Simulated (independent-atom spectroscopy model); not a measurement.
CaBi₂C₂O₈: neutron scattering length density

Material: CaBi₂C₂O₈, density 6.549 g/cm³ (from a cell in the Crystallography Open Database). Computed from tabulated neutron scattering lengths and cross sections; absorption goes as the wavelength, and magnetic scattering is left out.

Input settings:

```yaml
task: "neutron"
elements: ["Ca", "Bi", "C", "O"]
counts: [1, 2, 2, 8]
density: 6.549   # g/cm^3
wavelength: 2.5   # A
hydrogen: "none present"
```

Wavelength 2.5 Å.

| Item | Value |
| --- | --- |
| Scattering length density | 5.27 × 10⁻⁶ Å⁻² |
| Critical q | 0.0163 Å⁻¹ |
| Absorption coefficient | 0.00455 cm⁻¹ |
| Incoherent coefficient | 0.000445 cm⁻¹ |
| N × coherent cross section (no crystal structure) | 0.427 cm⁻¹ |
| 1/e length, absorption and incoherent | 2000 mm |
| X-ray scattering length density at Cu Kα (rₑNΣf₁, Henke) | 46.5 × 10⁻⁶ Å⁻² |
